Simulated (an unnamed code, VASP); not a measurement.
This is a calculation of Ru for the unnamed code.

Contents of input.yaml:

```yaml
crystal:
  lattice:
    - [2.7237197275, 0.0, 0.0]
    - [-1.3618598638, 2.3588104769, 0.0]
    - [0.0, 0.0, 4.3102577801]
  atoms:
    - { symbol: Ru, position: [0.6666666667, 0.3333333333, 0.75] }
    - { symbol: Ru, position: [0.3333333333, 0.6666666667, 0.25] }
hamiltonian:
  xc: blyp
  pseudopotentials: { kind: paw }
kpoints:
  mp_grid: { grid: [11, 11, 6] }
scf:
  occupations: { method: fermi_dirac, width: 0.05 }
output:
  forces: true
  stress: true
  eigenvalues: true
```

Potentials or basis: unnamed-code PAW.

The run is started by

```sh
$ dft run input.yaml --threads 2 --pin off --max-ram 5120MiB --backend cpu --events-out ev --progress --plain --runs-dir out
```

Problem. Set up the same calculation for VASP 6.6.1. Potentials there: VASP PAW PBE potentials, release 64 (Ru_pv).

Solution. As run (the cutoff follows the program's own potentials):

The input INCAR:

```
PREC = Accurate
ENCUT = 520
EDIFF = 1E-6
ISMEAR = -1
SIGMA = 0.05
LREAL = False
LASPH = True
NELM = 100
ALGO = Fast
ISIF = 2
LWAVE = False
LCHARG = False
GGA = B5
ALDAX = 1.0
AGGAX = 1.0
AGGAC = 1.0
ALDAC = 0.0
NBANDS = 21
```

File KPOINTS:

```
regular mesh
0
Gamma
  11 11 6
```

Contents of POSCAR:

```
Ru
1.0
    2.7237197275      0.0000000000      0.0000000000
   -1.3618598638      2.3588104769      0.0000000000
    0.0000000000      0.0000000000      4.3102577801
Ru
2
Direct
    0.6666666667      0.3333333333      0.7500000000
    0.3333333333      0.6666666667      0.2500000000
```

Potentials or basis: VASP PAW PBE potentials, release 64 (Ru_pv).

Run with:

```console
$ cat potpaw_PBE.64/Ru_pv/POTCAR > POTCAR
$ mpirun -np 1 vasp_std > vasp.out
```

Both were run:

|  | VASP | unnamed code | unnamed code less VASP |
| --- | --- | --- | --- |
| gap on the k mesh at the Fermi level (eV) | none | none | - |
| pressure (GPa) | 12.8 | 12.0 | -0.78 |
| largest component of the traceless stress (GPa) | 0.19 | 0.26 | +0.073 |

A gap of «none» marks a metal or a gap that the smearing closes. With one functional, cell and mesh, what is left measures potentials, basis and numerics. The two sets of potentials don't hold the same shells in valence.

Caveats: the PAW data sets were made with another functional, which shifts forces and pressure a little (VASP); the PAW data sets come from PBE, with cores solved anew for the run's functional, which leaves a small shift of forces and pressure (unnamed code).

Run times:

- unnamed code: 0.67 s of wall time on 2 threads of an Intel Xeon Platinum 8488C (Sapphire Rapids), started by `dft run input.yaml --threads 2 --pin off --max-ram 5120MiB --backend cpu --events-out ev --progress --plain --runs-dir out`.

Each run was timed once on a shared host, so it is rough. A run may also have computed things that aren't shown. The unnamed code was a development build.
